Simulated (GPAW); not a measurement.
The system is KF (Carobbiite).

```xyz
2
Lattice="0.0000 2.6719 2.6719 2.6719 0.0000 2.6719 2.6719 2.6719 0.0000" Properties=species:S:1:pos:R:3 pbc="T T T"
K     0.0000    0.0000    0.0000
F     2.6719    2.6719    2.6719
```

```yaml
Program: GPAW 26.7.0
Task: relaxation of cell and atoms
Functional: PBEsol
Dispersion: D3(BJ)
Potentials_or_basis: PAW data sets generated in the run's folder for this functional
Cutoff: 800 eV
Basis: pw
k_mesh: 9 × 9 × 9
Occupations: fermi-dirac, width 0.05 eV
Spin: no spin polarisation
```

At the start: pressure -2.9 GPa; volume 19.07 Å³/atom.

Question: How do energy, volume and symmetry change on relaxing?

Answer: Over 4 steps the energy falls by 7.2 meV/atom and the volume is 17.51 Å³/atom (-8.2 %); space group Fm-3m (No. 225, to 0.05 Å).

Step by step:
| step | energy change (eV) | largest force (eV/Å) | pressure (GPa) | volume (Å³) |
| --- | --- | --- | --- | --- |
| 1 | 0.0000 | 0.0000 | -2.90 | 38.15 |
| 2 | -0.0033 | 0.0000 | -2.70 | 37.87 |
| 3 | -0.0111 | 0.0000 | 0.49 | 34.57 |
| 4 | -0.0144 | 0.0000 | -0.06 | 35.02 |

Final structure:
```
K F
1.0
     0.00000    2.59669    2.59669
     2.59669    0.00000    2.59669
     2.59669    2.59669    0.00000
K F
1 1
Cartesian
  0.0000 0.0000 0.0000
  2.5967 2.5967 2.5967
```

Caveat: the real-space grid changes only in steps as the cell moves.

Time and hardware: a run of the PBEsol+D3(BJ) cell relaxation behind this (2 atoms in its input) took 70 s on one thread of Arm Neoverse V1. The host was shared with other jobs, which can slow a run.
